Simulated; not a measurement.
Input of a run:

File input.yaml:

```yaml
crystal:
  lattice:
    - [0.0, 3.0125, 3.0125]
    - [3.0125, 0.0, 3.0125]
    - [3.0125, 3.0125, 0.0]
  atoms:
    - { symbol: La, position: [0.0, 0.0, 0.0] }
    - { symbol: P, position: [0.5, 0.5, 0.5] }
kpoints:
  mp_grid: { grid: [6, 6, 6] }
scf:
  occupations: { method: fermi_dirac, width: 0.05 }
hamiltonian:
  xc: pbesol
  pseudopotentials: { kind: all_electron, lapw: { basis_error: 0.001 } }
output:
  forces: true
  stress: true
elastic:
  mode: relaxed_ion
  stencil: two_point
```

Potentials or basis: all-electron LAPW, scalar-relativistic.

Launch:

```sh
$ dft run input.yaml --threads 2 --pin off --max-ram 6144MiB --backend cpu --events-out ev --progress --plain --runs-dir out
```

(1) Estimate the elastic constants C11, C12, C44.

(2) Estimate the Voigt bulk modulus.

(3) What does it give for the pressure?

(4) Predict the band gap on the k mesh.

## Answers

(1) 162, 26, 33 GPa.

(2) 72 GPa.

(3) -1.6 GPa.

(4) none (metal or under the smearing width).

Caveat: a metal's response needs a denser mesh; elastic constants of metals need much finer meshes, so these are rough.

Cost: the PBEsol elastic-constant run behind this (2 atoms in its input) needed 16 s (wall time) on 2 threads of Arm Neoverse V1, with a peak memory of 0.31 GiB. The host was shared with other jobs. The program was a development build.
